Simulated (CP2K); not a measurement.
Crystal: InAs.

```xyz
4
Lattice="4.3114 0.0000 0.0000 -2.1557 3.7338 0.0000 0.0000 0.0000 7.0888" Properties=species:S:1:pos:R:3 pbc="T T T"
In    0.0000    2.4892    0.0042
In    2.1557    1.2446    3.5486
As    0.0000    2.4892    2.6577
As    2.1557    1.2446    6.2021
```

Measurements of this composition are mostly on another form, of space group No. 216.

Base run:

- Program: CP2K 2026.2
- Functional: PBE
- Potentials or basis: POTENTIAL_UZH In GTH-PBE0-q13, As GTH-PBE0-q5; DZVP-MOLOPT-SR-GTH basis
- Density cutoff: 6123 eV
- k mesh: 7 × 7 × 4
- Occupations: fermi-dirac, width 0.05 eV
- Spin: no spin polarisation

Its results: band gap on the k mesh none (metal or under the smearing width); pressure 3.1 GPa; largest force 0.011 eV/Å.

Task: The run is repeated on the same cell with these changes: potentials or basis from POTENTIAL_UZH In GTH-PBE0-q13, As GTH-PBE0-q5; DZVP-MOLOPT-SR-GTH basis to POTENTIAL_UZH In GTH-SCAN-q13, As GTH-SCAN-q5; DZVP-MOLOPT-SR-GTH basis; potentials from In GTH-PBE0-q13 of POTENTIAL_UZH, As GTH-PBE0-q5 of POTENTIAL_UZH to In GTH-SCAN-q13 of POTENTIAL_UZH, As GTH-SCAN-q5 of POTENTIAL_UZH. What comes out?

Result: Band gap on the k mesh none (metal or under the smearing width); pressure 2.1 GPa; largest force 0.007 eV/Å.

Caveats: the basis of atomic orbitals isn't converged, which shifts pressures, moduli and gaps; the potentials were made for another functional, which shifts forces and pressure (some runs).

Run times: two timed runs behind this (PBE single point; inputs of 4 atoms) needed 52 s of wall time each, on one thread of Arm Neoverse V2. Launch command: `OMP_NUM_THREADS=1 cp2k.psmp -i inas_scf.inp -o inas_scf.out`. The hosts were shared with other jobs.
